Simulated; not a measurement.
Computed with DFT PBE, scalar-relativistic, plane waves, PAW. All cells share a 420 eV cutoff and Γ-centred k meshes spaced at most about 0.3 Å⁻¹ (about 0.25 or finer for metals, 2π included). No spin polarisation.

Each guess is relaxed in cell and atoms at zero pressure, on a coarse mesh first where it starts far from rest and then on a converged one. The steps can't lower the symmetry of the start, but it can rise. Energies are static (0 K, no zero-point motion).

This guess for Ag₂F isn't its lowest structure:

```xyz
3
Lattice="3.6516 0.0000 0.0000 0.0000 3.6516 0.0000 0.0000 0.0000 3.6924" Properties=species:S:1:pos:R:3 pbc="T T T"
Ag    1.8258    0.0000    2.7373
Ag    0.0000    1.8258    0.9552
F     0.0000    0.0000    0.0000
```

Question: Where does the relaxation end?

Answer: P-4m2 at 16.4 Å³/atom → P-4m2 at 16.7 Å³/atom. Conventional cell: a = 2.983 Å, c = 5.636 Å. Ag is surrounded by 2 F at 2.36 Å and 8 Ag at 2.88–2.98 Å; around F lie 4 Ag at 2.36 Å and 4 F at 2.98 Å.

```yaml
crystal:
  lattice:
    - [2.98300, 0.00000, 0.00000]
    - [0.00000, 2.98300, 0.00000]
    - [0.00000, 0.00000, 5.63588]
  atoms:
    - { symbol: Ag, position: [0.50000, 0.00000, 0.67439] }
    - { symbol: Ag, position: [0.00000, 0.50000, 0.32561] }
    - { symbol: F, position: [0.00000, 0.00000, 0.00000] }
```

Question: Compare it with the lowest Ag₂F structure at this level.

Answer: It lies 38 meV/atom above the lowest of the 4 forms computed, a structure that the Crystallography Open Database (COD) lists, of the anti-cadmium iodide type. Space group P-3m1 (No. 164), trigonal, a = 3.046 Å, c = 5.790 Å. Around Ag lie 3 F at 2.50 Å, 3 Ag at 2.83 Å and 6 Ag at 3.05 Å; around F lie 6 Ag at 2.50 Å and 6 F at 3.05 Å. That form has 15.5 Å³/atom and no gap on its mesh, nor has the guess's end. Counting F atoms around Ag (those within 1.25 times the shortest such distance or 1.15 times the sum of covalent radii; the shortest distance is added where it is long for a bond), the guess's end has Ag 2 and the lowest form has Ag 3 from 2.5 Å. Shaken at random and relaxed again, the guess's end came back.

In P-3m1, P-4m2 an odd number of electrons in the primitive cell allows no gap without spin; a larger cell or a magnetic state could open one. A magnetic state wasn't ruled out in cells without spin, among them P-3m1, P-4m2.

Some types were kept out of the candidates beforehand, so the set may lack a known form.
